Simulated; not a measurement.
ScS:

```
Sc S
1.0
     0.00000    2.58300    2.58300
     2.58300    0.00000    2.58300
     2.58300    2.58300    0.00000
Sc S
1 1
Direct
  0.50000 0.50000 0.50000
  0.00000 0.00000 0.00000
```

Base run:

| Property | Result |
| --- | --- |
| Program | unnamed code |
| Functional | PBEsol |
| Potentials or basis | built-in PAW |
| Cutoff | 420 eV (not typed: the program's choice for these potentials) |
| k mesh | 9 × 9 × 9 |
| Occupations | gaussian, width 0.05 eV |
| Spin | no spin polarisation |

Its results: band gap on the k mesh none (metal or under the smearing width); pressure -1.3 GPa.

**Question.** The run is repeated on the same cell with these changes: functional from PBEsol to PBE; occupations from gaussian, width 0.05 eV to gaussian, width 0.1 eV. What comes out?

**Answer.** Band gap on the k mesh none (metal or under the smearing width); pressure 3.1 GPa.

Caveats: the PAW data sets come from PBE, with cores solved anew for the run's functional, which leaves a small shift of forces and pressure (some runs).

Wall-clock times with 2 atoms in the input: PBEsol single point, 0.69 s; PBE single point, 0.79 s. They ran on 2 threads of Arm Neoverse V1. This isn't a like-for-like benchmark. The hosts were shared, and the program was a development build.
